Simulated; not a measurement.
# GdO (P1): convergence with wavefunction cutoff

Aim: find how far wavefunction cutoff must go before the results for GdO settle, at PBE. This setting moves, with any that are tied to it; all else stays.

Program: an electronic-structure code. These are calculated values, not measurements. Logs are shortened: lines on timing, memory, paths and dates and some standing lists are left out, and cuts for length are marked.

## (1) The cell of the first run

The typed cell holds 2 atoms: a = 3.818 Å, b = 3.818 Å, c = 3.818 Å, α = 60.00°, β = 60.00°, γ = 60.00°.

The cell isn't the ideal one: atoms moved at random, drawn with an rms of 0.05 Å.

## (2) With wavefunction cutoff 200 eV

Contents of input.yaml:

```yaml
crystal:
  lattice:
    - [0.0, 2.7, 2.7]
    - [2.7, 0.0, 2.7]
    - [2.7, 2.7, 0.0]
  atoms:
    - { symbol: Gd, position: [-0.027253, 0.014656, 0.010493], spin: 7.0 }
    - { symbol: O, position: [0.751589, 0.745713, 0.767411] }
hamiltonian:
  xc: pbe
  pseudopotentials: { kind: paw }
magnetization:
  spin_polarized: true
kpoints:
  mp_grid: { grid: [6, 6, 6] }
scf:
  occupations: { method: methfessel_paxton, width: 0.1 }
output:
  forces: true
  stress: true
  eigenvalues: true
basis:
  ecutwfc: "200 eV"
```

Potentials or basis: built-in PAW.

Started as:

```bash
> dft run input.yaml --threads 2 --pin off --max-ram 5632MiB --backend cpu --events-out ev --progress --plain --runs-dir out
```

It took 9.9 s on 2 threads of Arm Neoverse V1, shared host; peak memory 0.42 GiB.

What came out:

* Free energy: -9885.2933 eV
* Pressure: -1.9 GPa
* Largest force: 0.746 eV/Å
* Band gap on the k mesh: none (metal or under the smearing width)
* Net moment: 6.13 μB per cell
* Absolute moment: 6.34 μB per cell
* Site moments: Gd +6.08; O -0.03 μB

## (3) With wavefunction cutoff 250 eV

Edit input.yaml of step 2 so:

```diff
@@ -22,2 +22,2 @@
 basis:
-  ecutwfc: "200 eV"
+  ecutwfc: "250 eV"
```

Potentials or basis: built-in PAW.

Started as:

```bash
> dft run input.yaml --threads 2 --pin off --max-ram 5632MiB --backend cpu --events-out ev --progress --plain --runs-dir out
```

Run time: 13 s. Hardware: 2 threads of Arm Neoverse V1, shared host; peak memory 0.44 GiB.

What came out:

| Item | Value |
| --- | --- |
| Free energy | -9898.6129 eV |
| Pressure | 1.6 GPa |
| Largest force | 0.341 eV/Å |
| Band gap on the k mesh | none (metal or under the smearing width) |
| Net moment | 6.97 μB per cell |
| Absolute moment | 7.06 μB per cell |
| Site moments | Gd +6.56; O -0.04 μB |

## (4) With wavefunction cutoff 300 eV

Edit input.yaml of step 3 so:

```diff
@@ -22,2 +22,2 @@
 basis:
-  ecutwfc: "250 eV"
+  ecutwfc: "300 eV"
```

Started as:

```bash
> dft run input.yaml --threads 2 --pin off --max-ram 5632MiB --backend cpu --events-out ev --progress --plain --runs-dir out
```

Wall time 15 s (2 threads of Arm Neoverse V1, shared host); peak memory 0.48 GiB.

Results:

* Free energy: -9901.8568 eV
* Pressure: -0.4 GPa
* Largest force: 0.187 eV/Å
* Band gap on the k mesh: none (metal or under the smearing width)
* Net moment: 7.46 μB per cell
* Absolute moment: 7.49 μB per cell
* Site moments: Gd +6.77; O -0.01 μB

## (5) With wavefunction cutoff 350 eV

Edit input.yaml of step 4 so:

```diff
@@ -22,2 +22,2 @@
 basis:
-  ecutwfc: "300 eV"
+  ecutwfc: "350 eV"
```

Started as:

```bash
> dft run input.yaml --threads 2 --pin off --max-ram 5632MiB --backend cpu --events-out ev --progress --plain --runs-dir out
```

Run time: 15 s. Hardware: 2 threads of Arm Neoverse V1, shared host; peak memory 0.51 GiB.

What came out:

| Property | Result |
| --- | --- |
| Free energy | -9902.4160 eV |
| Pressure | -0.3 GPa |
| Largest force | 0.130 eV/Å |
| Band gap on the k mesh | none (metal or under the smearing width) |
| Net moment | 7.56 μB per cell |
| Absolute moment | 7.58 μB per cell |
| Site moments | Gd +6.80; O -0.00 μB |

## (6) With wavefunction cutoff 400 eV

Edit input.yaml of step 5 so:

```diff
@@ -22,2 +22,2 @@
 basis:
-  ecutwfc: "350 eV"
+  ecutwfc: "400 eV"
```

Potentials or basis: built-in PAW.

Started as:

```bash
> dft run input.yaml --threads 2 --pin off --max-ram 5632MiB --backend cpu --events-out ev --progress --plain --runs-dir out
```

It took 17 s on 2 threads of Arm Neoverse V1, shared host; peak memory 0.53 GiB.

The run converged. Its results:

```yaml
Free_energy: -9902.5091 eV
Pressure: -0.3 GPa
Largest_force: 0.138 eV/Å
Band_gap_on_the_k_mesh: none (metal or under the smearing width)
Net_moment: 7.57 μB per cell
Absolute_moment: 7.59 μB per cell
Site_moments: Gd +6.81; O -0.00 μB
```

## (7) With wavefunction cutoff 450 eV

Edit input.yaml of step 6 so:

```diff
@@ -22,2 +22,2 @@
 basis:
-  ecutwfc: "400 eV"
+  ecutwfc: "450 eV"
```

Started as:

```bash
> dft run input.yaml --threads 2 --pin off --max-ram 5632MiB --backend cpu --events-out ev --progress --plain --runs-dir out
```

It took 19 s on 2 threads of Arm Neoverse V1, shared host; peak memory 0.55 GiB.

It converged, with:

| Quantity | Value |
| --- | --- |
| Free energy | -9902.5228 eV |
| Pressure | -0.3 GPa |
| Largest force | 0.137 eV/Å |
| Band gap on the k mesh | none (metal or under the smearing width) |
| Net moment | 7.57 μB per cell |
| Absolute moment | 7.59 μB per cell |
| Site moments | Gd +6.81; O -0.00 μB |

## (8) With wavefunction cutoff 500 eV

Edit input.yaml of step 7 so:

```diff
@@ -22,2 +22,2 @@
 basis:
-  ecutwfc: "450 eV"
+  ecutwfc: "500 eV"
```

Started as:

```bash
> dft run input.yaml --threads 2 --pin off --max-ram 5632MiB --backend cpu --events-out ev --progress --plain --runs-dir out
```

Run time: 21 s. Hardware: 2 threads of Arm Neoverse V1, shared host; peak memory 0.58 GiB.

Results (log left out):

```yaml
Free_energy: -9902.5242 eV
Pressure: -0.3 GPa
Largest_force: 0.136 eV/Å
Band_gap_on_the_k_mesh: none (metal or under the smearing width)
Net_moment: 7.57 μB per cell
Absolute_moment: 7.59 μB per cell
Site_moments: Gd +6.81; O -0.00 μB
```

## (9) With wavefunction cutoff 600 eV

Edit input.yaml of step 8 so:

```diff
@@ -22,2 +22,2 @@
 basis:
-  ecutwfc: "500 eV"
+  ecutwfc: "600 eV"
```

Potentials or basis: built-in PAW.

Started as:

```bash
> dft run input.yaml --threads 2 --pin off --max-ram 5632MiB --backend cpu --events-out ev --progress --plain --runs-dir out
```

It took 28 s on 2 threads of Arm Neoverse V1, shared host; peak memory 0.64 GiB.

It converged, with:

* Free energy: -9902.5251 eV
* Pressure: -0.3 GPa
* Largest force: 0.137 eV/Å
* Band gap on the k mesh: none (metal or under the smearing width)
* Net moment: 7.57 μB per cell
* Absolute moment: 7.59 μB per cell
* Site moments: Gd +6.81; O -0.00 μB

## (10) With wavefunction cutoff 800 eV

Edit input.yaml of step 9 so:

```diff
@@ -22,2 +22,2 @@
 basis:
-  ecutwfc: "600 eV"
+  ecutwfc: "800 eV"
```

Potentials or basis: built-in PAW.

Started as:

```bash
> dft run input.yaml --threads 2 --pin off --max-ram 5632MiB --backend cpu --events-out ev --progress --plain --runs-dir out
```

What it wrote:

```text
Warning: RAYON_NUM_THREADS=2 ignored (pool sized by the plan → 2); use --threads N
Engine: dft, aarch64-unknown-linux-gnu
Pseudopotentials: kind: paw
Pseudopotential: Gd, paw, valence charge 18, recommended cutoff 420 eV (normal), Gd.paw
Pseudopotential: O, paw, valence charge 6, recommended cutoff 420 eV (normal), O.paw
Functional definition: PBE
  parameter kappa = 0.804
  parameter beta = 0.06672455060314922
  exchange = pbe_x(kappa = kappa, mu = beta*pi^2/3)
  correlation = pbe_c(beta = beta)
Crystal: 2 atoms, lattice volume = 39.366 Å³
Basis set: ecut = 800 eV, 2085 PW (Γ), exchange–correlation on 72×72×72 points (8 copies of the dense FFT grid, shifted against one another)
Bands: 20, of which v1, the nominal top of the filled ones, is band 12 counted from 1 (11 counted from 0)
Symmetry: 1 space group operations
Space group: P1 (ITA 1), of the structure as read, at distance tolerance 3.4e-5 Å
Magnetic group: BNS 1.1 (UNI 1), of the structure as read, at distance tolerance 3.4e-5 Å
k-points: 112 of 216 (time reversal used)
Non-local potential: Gd, projectors of the file, l = 0: 3, l = 1: 2, l = 2: 2, l = 3: 3
Non-local potential: O, projectors of the file, l = 0: 2, l = 1: 2, l = 2: 1
PAW form: soft (Blöchl's): semilocal exchange-correlation on the pseudo side does not see the compensation charge
PAW one-centre angular grid: Gd, 590 points (default); XC on 64 Gauss nodes
PAW one-centre angular grid: O, 110 points (default); XC on 64 Gauss nodes
Initial density: superposition of atomic densities (chi_scale 0.1, normalization cell, long waves kept (reshape's long-wave potential 0.00 eV rms))
Starting moments: Σ|m| = 7 μB on 1 of 2 sites
Initial wavefunctions: pseudopotential atomic-orbital guess
Functional: x = pbe(κ = 0.804, μ = 0.2195149727645171), c = pbe(β = 0.06672455060314922)
SCF iter   1: F=—  HF=-9903.113210 eV  |F-HF|=—  |Δ(HF+E_count)|=         —  Δρ=5.43e-2 (↑5.43e-2 ↓4.06e-2)  dr2=3.34e0  dr2_m=5.75e-2  M=6.835 μB ∫|m|=6.954 μB  β_m=0.30  ethr=3.10e-3  ⟨swp⟩=5.1  Hψ=19280  notcnv=0
Mixer restart at iter 1: flushing history
preconditioner: auto → Kerker (q_TF=auto, 2.512 Å⁻¹)  [metal: Δε(μ)=0.002 eV  Ē_g=12.629 eV  σ=0.100 eV  W_gap=0.01  n_scr=14 (ndim 8)  ℏωp=27.8 eV  f_vac=0.000  D(μ)=4.03/eV (n_scr^D=58)]
spin=Collinear: Kerker preconditioning applied to the charge; magnetization (m = ρ↑ − ρ↓) channel mixes plain (no charge-response kernel on spin).
SCF iter   2: F=—  HF=-9902.558319 eV  |F-HF|=—  |Δ(HF+E_count)|=   5.55e-1  Δρ=2.34e-2 (↑2.34e-2 ↓1.70e-2)  dr2=6.51e-1  dr2_m=2.86e-2  M=6.846 μB ∫|m|=6.956 μB  β_m=0.38  ethr=3.10e-3  ⟨swp⟩=2.7  Hψ=9772  notcnv=0  defer=197
SCF iter   3: F=—  HF=-9902.471404 eV  |F-HF|=—  |Δ(HF+E_count)|=   8.69e-2  Δρ=1.10e-2 (↑1.10e-2 ↓1.05e-2)  dr2=2.05e-1  dr2_m=9.97e-3  M=6.864 μB ∫|m|=6.969 μB  β_m=0.69  ethr=2.71e-3  ⟨swp⟩=2.3  Hψ=7445  notcnv=0  defer=238
[... 9 lines left out ...]
SCF iter  11: F=—  HF=-9902.525814 eV  |F-HF|=—  |Δ(HF+E_count)|=   1.19e-5  S|Δr|=    0.00e0  Δρ=6.74e-5 (↑5.33e-5 ↓6.74e-5)  dr2=7.49e-6  dr2_m=2.51e-7  M=7.568 μB ∫|m|=7.589 μB  β_m=0.98  ethr=6.60e-8  ⟨swp⟩=2.6  Hψ=6884  notcnv=0  defer=223
SCF iter  12: F=—  HF=-9902.525819 eV  |F-HF|=—  |Δ(HF+E_count)|=   5.50e-6  S|Δr|=    0.00e0  Δρ=2.18e-4 (↑7.41e-5 ↓2.18e-4)  dr2=1.98e-5  dr2_m=3.92e-6  M=7.564 μB ∫|m|=7.586 μB  β_m=0.98  ethr=3.12e-8  ⟨swp⟩=2.0  Hψ=7076  notcnv=0  defer=223
SCF iter  13: F=—  HF=-9902.525816 eV  |F-HF|=—  |Δ(HF+E_count)|=   3.48e-6  S|Δr|=    0.00e0  Δρ=3.71e-5 (↑3.13e-5 ↓3.71e-5)  dr2=2.11e-6  dr2_m=1.68e-8  M=7.567 μB ∫|m|=7.589 μB  β_m=0.98  ethr=3.12e-8  ⟨swp⟩=2.1  Hψ=6815  notcnv=0  defer=223
SCF iter  14: F=—  HF=-9902.525817 eV  |F-HF|=—  |Δ(HF+E_count)|=   8.93e-7  S|Δr|=    0.00e0  Δρ=6.20e-5 (↑5.00e-5 ↓6.20e-5)  dr2=3.45e-6  dr2_m=2.64e-7  M=7.565 μB ∫|m|=7.587 μB  β_m=0.82  ethr=8.81e-9  ⟨swp⟩=2.1  Hψ=6220  notcnv=0  defer=223
SCF iter  15: F=—  HF=-9902.525817 eV  |F-HF|=—  |Δ(HF+E_count)|=   2.27e-7  S|Δr|=    0.00e0  Δρ=3.99e-5 (↑2.47e-5 ↓3.99e-5)  dr2=1.10e-6  dr2_m=1.28e-7  M=7.565 μB ∫|m|=7.587 μB  β_m=0.75  ethr=8.81e-9  ⟨swp⟩=1.6  Hψ=4640  notcnv=0  defer=223
SCF iter  16: F=-9902.525816 eV  HF=-9902.525816 eV  |F-HF|=2.80e-8  |Δ(HF+E_count)|=   1.62e-7  S|Δr|=    0.00e0  Δρ=5.58e-6 (↑4.80e-6 ↓5.58e-6)  dr2=3.74e-8  dr2_m=1.73e-9  M=7.566 μB ∫|m|=7.588 μB  ethr=4.17e-10  ⟨swp⟩=7.1  Hψ=19197  notcnv=0
SCF 1 converged in 16 iterations: F = -9902.525816 eV  dr2 = 3.74e-8
this state was not tested for a lower state beside it, because cold or Methfessel-Paxton smearing, or corrected tetrahedra, fill the levels in a way that the test cannot read (fill_not_monotonic; see scf.lower_state_search)
SCF converged after 16 iterations
Magnetization: 7.5655 μB (15.7828 up, 8.2172 down)
Absolute magnetization: 7.5881 μB (∫|ρ↑−ρ↓|, with the PAW one-centre terms)
Spin contamination: 0.0179 ħ² per cell (⟨S²⟩ above its minimum at these occupations)
Per-site moments (μB) at R_I (Å): [(6.809129246003119, 0.9408619385314667), (-0.0008580095561310365, 0.9408619385314667)]
Free energy (F): -9902.525816 eV
Harris-Foulkes:  -9902.525816 eV  (|F-HF|=2.80e-8)
Internal energy: -9902.525676 eV  (E = F + TS)
E sigma→0 (E₀):  -9902.525781 eV
Entropy (-TS):   -0.000140 eV (-0.070 meV/atom)
Fermi energy:    12.459029 eV
--- Per-component energies (eV) ---
  E_band       = -23.034263
  E_kinetic    = 577.138207
  E_local      = -2494.266228  (includes V_loc(G=0)·N_el)
  E_nonlocal   = 340.161790
  E_hartree    = 1021.433523
  E_xc         = -307.365181
  E_vxc        = -347.483013  (∫ρ·V_xc dr)
  E_paw        = -6608.865787  (= ΣΔE_a)
  E_vpaw       = -141.449842  (= ΣTr[D̂ρ^β])
  E_aug_tail   = 0.000162  (compensation charges beyond the density's cutoff)
  E_ewald      = -2430.762163
  E_smearing   = -0.000140  (= −TS)
  E_closure    = -0.000000  (closes the sum)
  Σ components = -9902.525816   (vs F -9902.525816, Δ=0.00e0)
--- Forces (eV/Å), atoms counted from 1 ---
  atom   1  Gd    -0.03315084     0.13179467     0.01406268
  atom   2  O      0.03314977    -0.13175496    -0.01406311
  max |Σ_I F_I| component: 3.97e-5 eV/Å
--- Stress (GPa, compression-positive) ---
       -0.413727       0.034504       0.736254
        0.034505      -0.053862      -0.133878
        0.736254      -0.133878      -0.430284
  P = ⅓ Tr σ = -0.2993 GPa (-2.993 kbar)
--- Band table (eV; the first three rows and the last of 224) ---
  k-point 0 ↑: bands = ["-33.0198", "-10.3319", "-10.3285", "-10.3198", "-6.9823", "6.4919", "6.5364", "6.6387", "7.6795", "7.7426", "7.7534", "7.7694", "7.8673", "7.8743", "7.9226", "10.3048", "14.9893", "15.0376", "16.5989", "17.1590"]
  k-point 1 ↑: bands = ["-33.0103", "-10.5900", "-10.3494", "-10.3443", "-6.7474", "6.4501", "6.5945", "6.6752", "7.7092", "7.7248", "7.7312", "7.7607", "7.8075", "7.9449", "7.9616", "11.2311", "14.6628", "14.7063", "16.3562", "17.3373"]
  k-point 2 ↑: bands = ["-32.9914", "-11.0284", "-10.3901", "-10.3816", "-6.3865", "6.6064", "6.7865", "6.7903", "7.6876", "7.7065", "7.7122", "7.7616", "7.8421", "7.9789", "8.0217", "12.5491", "14.4724", "14.8371", "15.6788", "17.4555"]
  k-point 111 ↓: bands = ["-29.8563", "-9.6198", "-8.0951", "-8.0554", "-5.4747", "7.2758", "7.3408", "7.4609", "12.5497", "12.7123", "12.8882", "12.9210", "12.9411", "12.9450", "13.0395", "14.3075", "15.6563", "16.1671", "16.5130", "18.1551"]
```

It took 43 s on 2 threads of Arm Neoverse V1, shared host; peak memory 0.75 GiB.

What came out:

```yaml
Free_energy: -9902.5258 eV
Pressure: -0.3 GPa
Largest_force: 0.137 eV/Å
Band_gap_on_the_k_mesh: none (metal or under the smearing width)
Net_moment: 7.57 μB per cell
Absolute_moment: 7.59 μB per cell
Site_moments: Gd +6.81; O -0.00 μB
```

## (11) Result

| wavefunction cutoff | energy less the tightest run, at zero smearing (meV/atom) | pressure (GPa) | largest force (eV/Å) | absolute moment (μB) | SCF cycles | CPU time (s) | peak memory (GiB) |
| --- | --- | --- | --- | --- | --- | --- | --- |
| 200 eV | 8616.29 | -1.95 | 0.746 | 6.34 | 16 | 19 | 0.42 |
| 250 eV | 1956.30 | 1.55 | 0.341 | 7.06 | 18 | 24 | 0.44 |
| 300 eV | 334.27 | -0.43 | 0.187 | 7.49 | 18 | 28 | 0.48 |
| 350 eV | 54.90 | -0.26 | 0.130 | 7.58 | 17 | 28 | 0.51 |
| 400 eV | 8.35 | -0.28 | 0.138 | 7.59 | 15 | 32 | 0.53 |
| 450 eV | 1.50 | -0.30 | 0.137 | 7.59 | 15 | 36 | 0.55 |
| 500 eV | 0.83 | -0.29 | 0.136 | 7.59 | 15 | 40 | 0.58 |
| 600 eV | 0.36 | -0.30 | 0.137 | 7.59 | 15 | 54 | 0.64 |
| 800 eV | 0.00 | -0.30 | 0.137 | 7.59 | 16 | 81 | 0.75 |

Against the tightest run, the energy stays within 1 meV/atom from 500 eV on; the pressure stays within 0.1 GPa from 350 eV on; the largest force stays within 0.005 eV/Å from 400 eV on; the absolute moment stays within 0.02 μB from 350 eV on. The tightest run that finished is the yardstick and may itself not be fully converged.

Caveats: spin-orbit coupling is left out, which moves the levels of the heavy elements; a cell with one magnetic atom can't hold antiferromagnetic order, which such compounds often take; without U or exact exchange the f levels are misplaced, which can close gaps and shift moments and volumes.
